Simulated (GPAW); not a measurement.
Runs of GPAW 26.7.0 on I. Symmetry: Cmce, No. 64, orthorhombic system. Conventional cell: a = 7.270 Å, b = 4.790 Å, c = 9.793 Å, α = 90.00°, β = 90.00°, γ = 90.00°. I (site symmetry m) is surrounded by 1 I at 2.68 Å. 

```csv
level,gap on the mesh (eV),pressure (GPa),relaxed volume (Å³/atom),largest force (eV/Å)
PBEsol+D3(BJ),0.75,0.0,(b),0.01
PBEsol,0.81,0.0,40.02,-
PBEsol+D3,0.87,0.0,37.56,0.02
PBEsol+D4,0.75,0.0,(a),0.01
PBEsol+D3(BJ)+ATM,0.75,0.0,36.26,0.01
```

Alike in all rows: task relaxation of cell and atoms; potentials or basis PAW data sets generated in the run's folder for this functional, pw; no spin polarisation; cell relaxed; k mesh 5 × 5 × 2; cutoff (eV) 600; smearing fermi-dirac 0.05 eV.

Problem. Fill in the values left out.

Solution. (a) 37.02; (b) 35.95.

Caveats: the real-space grid changes only in steps as the cell moves; spin-orbit coupling is left out, which moves the levels of the heavy elements; an odd mesh through Γ misses points on the zone boundary, where band edges often lie; the volume moved by over 15 % at a fixed basis, so the end points are rough (some runs).

A k mesh can miss the band edges, and the runs leave out spin-orbit coupling on I.

Runs at the PBE level aren't shown here.

Timing: 4 of the runs behind this (GPAW; inputs of 4 atoms) needed 6.5 to 7 min of wall time each, on one thread of Intel Xeon 6975P-C (Granite Rapids). For example: PBEsol cell relaxation, 6.5 min; PBEsol+D3 cell relaxation, 6.6 min; PBEsol+D3(BJ) cell relaxation, 6.9 min. The times give a sense of scale, and aren't a controlled comparison. The hosts were shared with other jobs.
